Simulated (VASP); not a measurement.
# Relaxation of the atoms: ionic threshold (EDIFFG) in 7 series

VASP 6.6.1, relaxation of the atoms. Wanted: energy within 10 meV/atom; shortest distances from each atom, periodic images included within 0.02 Å.

For each material the setting was tightened step by step while the others stayed fixed. A value counts as enough if it and every tighter one keep the quantity within half of the tolerance of the tightest run.

| Material | Functional | Energy: ionic threshold (EDIFFG) | Shortest distances from each atom, periodic images included: ionic threshold (EDIFFG) |
|---|---|---|---|
| CdSe (P1) | RPBE | ≤ -0.1 | -0.05 |
| Se (P1) | rSCAN | ≤ -0.1 | -0.05 |
| KTaO₃ (P1) | PBE | ≤ -0.1 | -0.01 |
| BaZrO₃ (P1) | PBE | ≤ -0.1 | -0.02 |
| CdSe (P1) | r2SCAN | ≤ -0.1 | -0.05 |
| ZnSe (P1) | PBE | ≤ -0.1 | -0.05 |
| InSe (P1) | PBE | ≤ -0.1 | -0.05 |

A ≤ means that even the loosest run tried was enough; a > means that the value before the tightest run was still off, so the need isn't settled.

In 7 of the 7 series the shortest distances from each atom, periodic images included asks for a tighter value than the energy.

## The tuned input of one series: InSe (P1), relaxation of the atoms

PBE; PAW potentials In_d, Se (PBE set).

INCAR:
```
SYSTEM = InSe
GGA = PE
ISMEAR = 0
SIGMA = 0.03
LWAVE = .FALSE.
LCHARG = .FALSE.
ISIF = 2
NSW = 120
PREC = Normal
LASPH = .TRUE.
LREAL = .FALSE.
ALGO = Normal
EDIFF = 1E-4
NELM = 120
GGA_COMPAT = .FALSE.
IBRION = 2
EDIFFG = -0.05
NELMIN = 4
ENCUT = 240
EFERMI = MIDGAP
KPAR = 8
```

KPOINTS:
```
Automatic mesh
0
Gamma
  5 5 1
  0 0 0
```

POSCAR:
```
InSe
1.0
    4.0473293151      0.0000000000      0.0000000000
   -2.0236646576      3.5050900044      0.0000000000
    0.0000000000      0.0000000000     18.0520649100
In Se
4 4
Direct
    0.3292720000      0.6779950000      0.0777100000
    0.3521850000      0.6998220000      0.9172170000
    0.0090220000      0.0081190000      0.4179890000
    0.0045400000     -0.0029790000      0.5794500000
    0.3446590000      0.6832950000      0.3525630000
    0.2885880000      0.6429490000      0.6461660000
    0.6762940000      0.3436300000      0.1413830000
    0.6501260000      0.3428570000      0.8556810000
```

Commands:
```
cat potpaw_PBE.64/In_d/POTCAR potpaw_PBE.64/Se/POTCAR > POTCAR
mpirun -np 8 vasp_std > vasp.out
```

Space groups are those of the cells as run; some cells were distorted on purpose.

Wall time of the runs: RPBE relaxation (4 atoms), 21 min on 4 MPI ranks; rSCAN relaxation (3 atoms), 27 min on 4 MPI ranks; PBE relaxation (4 runs, 4 to 8 atoms), 28 to 84 min each on 4 to 8 MPI ranks; r2SCAN relaxation (4 atoms), 2.6 h on 2 MPI ranks. They ran on various Intel Xeon processors. This isn't a like-for-like benchmark. The hosts were shared with other jobs, which can slow a run.
